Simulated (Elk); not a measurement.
# Band table of RbCl, speed of light × 1.5

```yaml
crystal:
  lattice:
    - [0.00000, 3.27400, 3.27400]
    - [3.27400, 0.00000, 3.27400]
    - [3.27400, 3.27400, 0.00000]
  atoms:
    - { symbol: Rb, position: [0.00000, 0.00000, 0.00000] }
    - { symbol: Cl, position: [0.50000, 0.50000, 0.50000] }
```

The cell is entry 8103714 of the Crystallography Open Database, unrelaxed.

Level of theory: DFT with PBE, with spin–orbit coupling, in Elk 11.2.3 (with local patches); a Γ-centred 8×8×8 k mesh, Fermi–Dirac smearing of 0.054 eV, R·Kmax = 7.5, lmax = 8, sphere radii Rb 2.86, Cl 2.42 bohr, no spin polarisation. all-electron APW+lo with Dirac cores.

This run: speed of light scaled by 1.5.

The speed of light is scaled for the sake of the experiment; factors under 1 make relativity stronger than in nature.

Elk's basis wasn't converged run by run; on seven test crystals its gaps without spin–orbit coupling lay within 0.04 eV of a second all-electron code.

Path points, in fractions of the reciprocal vectors: Γ (0.000, 0.000, 0.000), X (0.500, 0.000, 0.500), U (0.625, 0.250, 0.625), K (0.375, 0.375, 0.750), L (0.500, 0.500, 0.500), W (0.500, 0.250, 0.750). The distance column jumps between branches of the path. Levels in eV from the valence-band top; bands 1 to 18, counted from the lowest band of the run. The gap is 5.18 eV.

```
# k(1/Å) point b1 b2 b3 b4 b5 b6 b7 b8 b9 b10 b11 b12 b13 b14 b15 b16 b17 b18
0.000 Γ -23.21 -23.21 -11.95 -11.95 -8.16 -8.16 -7.78 -7.78 -7.78 -7.78 -0.06 -0.06 0.00 0.00 0.00 0.00 5.18 5.18
0.137 - -23.21 -23.21 -11.95 -11.95 -8.16 -8.16 -7.79 -7.79 -7.78 -7.78 -0.13 -0.13 -0.04 -0.04 -0.01 -0.01 5.33 5.33
0.274 - -23.21 -23.21 -11.96 -11.96 -8.17 -8.17 -7.80 -7.80 -7.77 -7.77 -0.33 -0.33 -0.07 -0.07 -0.03 -0.03 5.73 5.73
0.411 - -23.20 -23.20 -11.97 -11.97 -8.18 -8.18 -7.83 -7.83 -7.79 -7.79 -0.51 -0.51 -0.09 -0.09 -0.05 -0.05 6.25 6.25
0.548 - -23.20 -23.20 -11.96 -11.96 -8.22 -8.22 -7.85 -7.85 -7.84 -7.84 -0.56 -0.56 -0.12 -0.12 -0.07 -0.07 6.70 6.70
0.685 - -23.19 -23.19 -11.94 -11.94 -8.26 -8.26 -7.91 -7.91 -7.87 -7.87 -0.49 -0.49 -0.13 -0.13 -0.09 -0.09 6.42 6.42
0.822 - -23.19 -23.19 -11.91 -11.91 -8.31 -8.31 -7.97 -7.97 -7.89 -7.89 -0.38 -0.38 -0.14 -0.14 -0.09 -0.09 6.25 6.25
0.960 X -23.19 -23.19 -11.90 -11.90 -8.33 -8.33 -7.99 -7.99 -7.89 -7.89 -0.33 -0.33 -0.14 -0.14 -0.09 -0.09 6.19 6.19
1.073 - -23.19 -23.19 -11.91 -11.91 -8.33 -8.33 -7.99 -7.99 -7.89 -7.89 -0.32 -0.32 -0.17 -0.17 -0.12 -0.12 6.29 6.29
1.186 - -23.19 -23.19 -11.92 -11.92 -8.31 -8.31 -7.97 -7.97 -7.87 -7.87 -0.31 -0.31 -0.27 -0.27 -0.18 -0.18 6.55 6.55
1.299 U -23.19 -23.19 -11.94 -11.94 -8.29 -8.29 -7.95 -7.95 -7.85 -7.85 -0.42 -0.42 -0.29 -0.29 -0.24 -0.24 6.95 6.95
1.886 K -23.19 -23.19 -11.94 -11.94 -8.29 -8.29 -7.95 -7.95 -7.85 -7.85 -0.42 -0.42 -0.29 -0.29 -0.24 -0.24 6.95 6.95
2.014 - -23.19 -23.19 -11.96 -11.96 -8.26 -8.26 -7.91 -7.91 -7.82 -7.82 -0.58 -0.58 -0.31 -0.31 -0.26 -0.26 7.44 7.44
2.141 - -23.19 -23.19 -11.98 -11.98 -8.23 -8.23 -7.88 -7.88 -7.80 -7.80 -0.68 -0.68 -0.35 -0.35 -0.22 -0.22 7.65 7.65
2.268 - -23.20 -23.20 -11.99 -11.99 -8.20 -8.20 -7.85 -7.85 -7.78 -7.78 -0.69 -0.69 -0.35 -0.35 -0.17 -0.17 7.35 7.35
2.395 - -23.20 -23.20 -11.99 -11.99 -8.18 -8.18 -7.83 -7.83 -7.77 -7.77 -0.61 -0.61 -0.30 -0.30 -0.13 -0.13 6.81 6.81
2.523 - -23.21 -23.21 -11.98 -11.98 -8.17 -8.17 -7.81 -7.81 -7.77 -7.77 -0.45 -0.45 -0.22 -0.22 -0.08 -0.08 6.22 6.22
2.650 - -23.21 -23.21 -11.96 -11.96 -8.16 -8.16 -7.79 -7.79 -7.78 -7.78 -0.26 -0.26 -0.12 -0.12 -0.04 -0.04 5.69 5.69
2.777 - -23.21 -23.21 -11.95 -11.95 -8.16 -8.16 -7.79 -7.79 -7.78 -7.78 -0.10 -0.10 -0.04 -0.04 -0.02 -0.02 5.31 5.31
2.904 Γ -23.21 -23.21 -11.95 -11.95 -8.16 -8.16 -7.78 -7.78 -7.78 -7.78 -0.06 -0.06 0.00 0.00 0.00 0.00 5.18 5.18
3.043 - -23.21 -23.21 -11.95 -11.95 -8.16 -8.16 -7.79 -7.79 -7.78 -7.78 -0.11 -0.11 -0.05 -0.05 -0.03 -0.03 5.34 5.34
3.181 - -23.21 -23.21 -11.97 -11.97 -8.16 -8.16 -7.79 -7.79 -7.78 -7.78 -0.28 -0.28 -0.13 -0.13 -0.09 -0.09 5.79 5.79
3.320 - -23.20 -23.20 -11.99 -11.99 -8.16 -8.16 -7.79 -7.79 -7.78 -7.78 -0.50 -0.50 -0.22 -0.22 -0.18 -0.18 6.43 6.43
3.458 - -23.20 -23.20 -12.01 -12.01 -8.16 -8.16 -7.79 -7.79 -7.77 -7.77 -0.70 -0.70 -0.30 -0.30 -0.27 -0.27 7.11 7.11
3.597 - -23.19 -23.19 -12.02 -12.02 -8.16 -8.16 -7.80 -7.80 -7.77 -7.77 -0.83 -0.83 -0.36 -0.36 -0.33 -0.33 7.65 7.65
3.735 L -23.19 -23.19 -12.02 -12.02 -8.16 -8.16 -7.80 -7.80 -7.77 -7.77 -0.88 -0.88 -0.39 -0.39 -0.35 -0.35 7.84 7.84
3.848 - -23.19 -23.19 -12.02 -12.02 -8.16 -8.16 -7.81 -7.81 -7.78 -7.78 -0.85 -0.85 -0.38 -0.38 -0.35 -0.35 7.84 7.84
3.961 - -23.19 -23.19 -12.00 -12.00 -8.19 -8.19 -7.84 -7.84 -7.79 -7.79 -0.77 -0.77 -0.36 -0.36 -0.33 -0.33 7.82 7.82
4.074 - -23.19 -23.19 -11.98 -11.98 -8.22 -8.22 -7.88 -7.88 -7.81 -7.81 -0.66 -0.66 -0.33 -0.33 -0.30 -0.30 7.78 7.78
4.188 - -23.19 -23.19 -11.96 -11.96 -8.26 -8.26 -7.93 -7.93 -7.81 -7.81 -0.56 -0.56 -0.30 -0.30 -0.27 -0.27 7.74 7.74
4.301 - -23.19 -23.19 -11.95 -11.95 -8.28 -8.28 -7.97 -7.97 -7.82 -7.82 -0.49 -0.49 -0.27 -0.27 -0.25 -0.25 7.70 7.70
4.414 W -23.19 -23.19 -11.94 -11.94 -8.30 -8.30 -7.98 -7.98 -7.82 -7.82 -0.47 -0.47 -0.26 -0.26 -0.25 -0.25 7.69 7.69
4.534 - -23.19 -23.19 -11.93 -11.93 -8.30 -8.30 -7.98 -7.98 -7.84 -7.84 -0.42 -0.42 -0.28 -0.28 -0.21 -0.21 7.08 7.08
4.654 - -23.19 -23.19 -11.92 -11.92 -8.31 -8.31 -7.98 -7.98 -7.87 -7.87 -0.32 -0.32 -0.29 -0.29 -0.16 -0.16 6.60 6.60
4.774 - -23.19 -23.19 -11.91 -11.91 -8.33 -8.33 -7.99 -7.99 -7.89 -7.89 -0.32 -0.32 -0.18 -0.18 -0.12 -0.12 6.30 6.30
4.893 X -23.19 -23.19 -11.90 -11.90 -8.33 -8.33 -7.99 -7.99 -7.89 -7.89 -0.33 -0.33 -0.14 -0.14 -0.09 -0.09 6.19 6.19
```

The Elk run behind this (2 atoms in its input) took 61 s on one thread of Arm Neoverse N1. Command: `OMP_NUM_THREADS=1 elk`. The host was shared with other jobs, which can slow a run.
